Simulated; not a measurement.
All numbers below come from an electronic-structure code, DFT r2SCAN, scalar-relativistic, plane waves, PAW.

Structure of TlF:

```yaml
crystal:
  lattice:
    - [-1.96741, 1.96741, 2.78345]
    - [1.96741, -1.96741, 2.78345]
    - [1.96741, 1.96741, -2.78345]
  atoms:
    - { symbol: Tl, position: [0.00000, 0.00000, 0.00000] }
    - { symbol: F, position: [0.50000, 0.50000, 0.00000] }
```

Plane waves to 500 eV, a k mesh through Γ of 10×10×10 on the computed 2-atom cell and Gaussian smearing (0.02 eV); no spin polarisation.

Levels along Γ–X–P–N–Γ–M–S | S0–Γ | X–R | G–M, in eV from a zero inside the gap, sorted by energy at each point. Points in fractions of the primitive reciprocal vectors: Γ (0.000 0.000 0.000), X (0.000 0.000 0.500), P (0.250 0.250 0.250), N (0.000 0.500 0.000), M (0.500 0.500 -0.500), S (0.375 0.625 -0.375), S0 (-0.375 0.375 0.375), R (-0.250 0.250 0.500), G (0.500 0.500 -0.250).
| point | k (1/Å, with 2π) | band 7 | band 8 | band 9 | band 10 | band 11 | band 12 | band 13 |
| --- | --- | --- | --- | --- | --- | --- | --- | --- |
| Γ | 0.000 | -6.04 | -3.88 | -3.88 | -3.88 | 9.23 | 9.24 | 9.24 |
| - | 0.161 | -6.08 | -3.89 | -3.89 | -3.70 | 8.43 | 8.88 | 8.88 |
| - | 0.323 | -6.13 | -3.92 | -3.92 | -3.27 | 6.84 | 8.19 | 8.20 |
| - | 0.484 | -6.09 | -3.98 | -3.98 | -2.82 | 5.28 | 7.53 | 7.54 |
| - | 0.645 | -5.91 | -4.05 | -4.05 | -2.61 | 4.07 | 7.02 | 7.02 |
| - | 0.806 | -5.59 | -4.13 | -4.13 | -2.78 | 3.38 | 6.67 | 6.67 |
| - | 0.968 | -5.17 | -4.18 | -4.18 | -3.25 | 3.13 | 6.47 | 6.47 |
| X | 1.129 | -4.91 | -4.21 | -4.21 | -3.57 | 3.08 | 6.41 | 6.41 |
| - | 1.210 | -4.90 | -4.31 | -4.21 | -3.43 | 3.10 | 6.22 | 6.34 |
| - | 1.290 | -4.87 | -4.50 | -4.23 | -3.15 | 3.15 | 5.82 | 6.14 |
| - | 1.371 | -4.82 | -4.68 | -4.27 | -2.84 | 3.23 | 5.38 | 5.86 |
| - | 1.452 | -4.83 | -4.75 | -4.31 | -2.53 | 3.34 | 4.96 | 5.56 |
| - | 1.532 | -4.94 | -4.68 | -4.37 | -2.28 | 3.50 | 4.57 | 5.29 |
| - | 1.613 | -5.00 | -4.60 | -4.44 | -2.10 | 3.70 | 4.23 | 5.10 |
| P | 1.694 | -5.02 | -4.52 | -4.52 | -2.04 | 3.94 | 3.94 | 5.03 |
| - | 1.808 | -5.21 | -4.48 | -4.35 | -2.00 | 3.63 | 4.02 | 5.32 |
| - | 1.922 | -5.51 | -4.37 | -4.10 | -1.87 | 3.07 | 4.27 | 5.81 |
| - | 2.036 | -5.79 | -4.21 | -3.90 | -1.70 | 2.50 | 4.68 | 6.24 |
| - | 2.150 | -6.02 | -4.01 | -3.77 | -1.50 | 1.98 | 5.24 | 6.54 |
| - | 2.264 | -6.19 | -3.82 | -3.69 | -1.33 | 1.56 | 5.89 | 6.70 |
| - | 2.378 | -6.29 | -3.68 | -3.64 | -1.23 | 1.29 | 6.51 | 6.77 |
| N | 2.492 | -6.32 | -3.63 | -3.63 | -1.19 | 1.19 | 6.79 | 6.79 |
| - | 2.631 | -6.32 | -3.64 | -3.64 | -1.47 | 1.61 | 6.88 | 6.88 |
| - | 2.771 | -6.32 | -3.67 | -3.67 | -2.01 | 2.59 | 7.14 | 7.14 |
| - | 2.911 | -6.29 | -3.73 | -3.73 | -2.57 | 3.86 | 7.54 | 7.55 |
| - | 3.051 | -6.24 | -3.78 | -3.78 | -3.08 | 5.32 | 8.05 | 8.06 |
| - | 3.190 | -6.16 | -3.83 | -3.83 | -3.49 | 6.91 | 8.60 | 8.60 |
| - | 3.330 | -6.08 | -3.87 | -3.87 | -3.78 | 8.44 | 9.05 | 9.05 |
| Γ | 3.470 | -6.04 | -3.88 | -3.88 | -3.88 | 9.23 | 9.24 | 9.24 |
| - | 3.631 | -6.08 | -3.89 | -3.89 | -3.70 | 8.42 | 8.88 | 8.88 |
| - | 3.792 | -6.13 | -3.92 | -3.92 | -3.27 | 6.84 | 8.20 | 8.20 |
| - | 3.953 | -6.09 | -3.98 | -3.98 | -2.82 | 5.28 | 7.54 | 7.54 |
| - | 4.114 | -5.91 | -4.05 | -4.05 | -2.61 | 4.07 | 7.03 | 7.03 |
| - | 4.276 | -5.59 | -4.13 | -4.13 | -2.79 | 3.38 | 6.67 | 6.67 |
| - | 4.437 | -5.17 | -4.18 | -4.18 | -3.25 | 3.13 | 6.48 | 6.48 |
| M | 4.598 | -4.91 | -4.21 | -4.21 | -3.57 | 3.08 | 6.41 | 6.41 |
| - | 4.655 | -4.90 | -4.27 | -4.20 | -3.50 | 3.09 | 6.28 | 6.41 |
| - | 4.712 | -4.89 | -4.42 | -4.18 | -3.33 | 3.11 | 5.95 | 6.42 |
| - | 4.769 | -4.86 | -4.59 | -4.15 | -3.12 | 3.15 | 5.54 | 6.42 |
| - | 4.827 | -4.83 | -4.77 | -4.12 | -2.91 | 3.21 | 5.10 | 6.42 |
| - | 4.884 | -4.94 | -4.78 | -4.07 | -2.68 | 3.28 | 4.66 | 6.43 |
| - | 4.941 | -5.11 | -4.73 | -4.02 | -2.46 | 3.37 | 4.23 | 6.45 |
| S | 4.998 | -5.26 | -4.67 | -3.96 | -2.25 | 3.48 | 3.83 | 6.47 |
| S0 | 4.998 | -5.26 | -4.67 | -3.96 | -2.25 | 3.48 | 3.83 | 6.47 |
| - | 5.169 | -5.66 | -4.48 | -3.79 | -1.75 | 2.95 | 3.92 | 6.60 |
| - | 5.340 | -5.95 | -4.29 | -3.67 | -1.69 | 2.82 | 4.55 | 6.87 |
| - | 5.511 | -6.14 | -4.13 | -3.63 | -2.10 | 3.53 | 5.40 | 7.30 |
| - | 5.682 | -6.21 | -4.01 | -3.68 | -2.70 | 4.83 | 6.44 | 7.88 |
| - | 5.853 | -6.18 | -3.93 | -3.77 | -3.28 | 6.47 | 7.64 | 8.52 |
| - | 6.024 | -6.09 | -3.89 | -3.85 | -3.71 | 8.22 | 8.76 | 9.03 |
| Γ | 6.195 | -6.04 | -3.88 | -3.88 | -3.88 | 9.23 | 9.24 | 9.24 |
| X | 6.195 | -4.91 | -4.21 | -4.21 | -3.57 | 3.08 | 6.41 | 6.41 |
| - | 6.276 | -4.90 | -4.31 | -4.21 | -3.43 | 3.10 | 6.22 | 6.34 |
| - | 6.356 | -4.87 | -4.50 | -4.23 | -3.15 | 3.15 | 5.82 | 6.14 |
| - | 6.437 | -4.82 | -4.68 | -4.27 | -2.84 | 3.23 | 5.38 | 5.86 |
| - | 6.517 | -4.83 | -4.75 | -4.31 | -2.53 | 3.34 | 4.95 | 5.56 |
| - | 6.598 | -4.94 | -4.68 | -4.37 | -2.27 | 3.50 | 4.57 | 5.29 |
| - | 6.679 | -5.00 | -4.60 | -4.44 | -2.10 | 3.70 | 4.23 | 5.10 |
| R | 6.759 | -5.03 | -4.52 | -4.51 | -2.04 | 3.94 | 3.94 | 5.03 |
| G | 6.759 | -5.03 | -4.52 | -4.51 | -2.04 | 3.94 | 3.94 | 5.03 |
| - | 6.840 | -5.00 | -4.60 | -4.44 | -2.10 | 3.69 | 4.23 | 5.10 |
| - | 6.921 | -4.94 | -4.68 | -4.37 | -2.27 | 3.50 | 4.57 | 5.29 |
| - | 7.001 | -4.83 | -4.75 | -4.31 | -2.53 | 3.34 | 4.96 | 5.56 |
| - | 7.082 | -4.82 | -4.68 | -4.27 | -2.83 | 3.22 | 5.38 | 5.86 |
| - | 7.163 | -4.87 | -4.50 | -4.23 | -3.15 | 3.14 | 5.82 | 6.14 |
| - | 7.244 | -4.90 | -4.31 | -4.21 | -3.43 | 3.10 | 6.22 | 6.34 |
| M | 7.324 | -4.91 | -4.21 | -4.21 | -3.57 | 3.08 | 6.41 | 6.41 |

Spin-orbit coupling is left out, which matters for the bands of heavy elements.

Cost: the r2SCAN single point behind this (2 atoms in its input) needed 31 s of wall time on one thread (processor not recorded). The program was a development build.
